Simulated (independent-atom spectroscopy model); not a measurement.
# Neutron scattering length density of HoIr

Material: HoIr, density 15.317 g/cm³ (from a cell in the Crystallography Open Database). Computed from tabulated neutron scattering lengths and cross sections; absorption goes as the wavelength, and magnetic scattering is left out. The tabulated length and coherent cross section of Ho come from different measurements. The compound holds a resonant absorber, so the scattering length and the 1/v rule are uncertain.

Wavelength 10 Å.

```
Scattering length density                                : 4.92 × 10⁻⁶ Å⁻²
Absorption coefficient                                   : 70.3 cm⁻¹
Incoherent coefficient                                   : 0.00930 cm⁻¹
N × coherent cross section (no crystal structure)        : 0.572 cm⁻¹
1/e length, absorption and incoherent                    : 0.142 mm
X-ray scattering length density at Cu Kα (rₑNΣf₁, Henke) : 90.1 × 10⁻⁶ Å⁻²
```
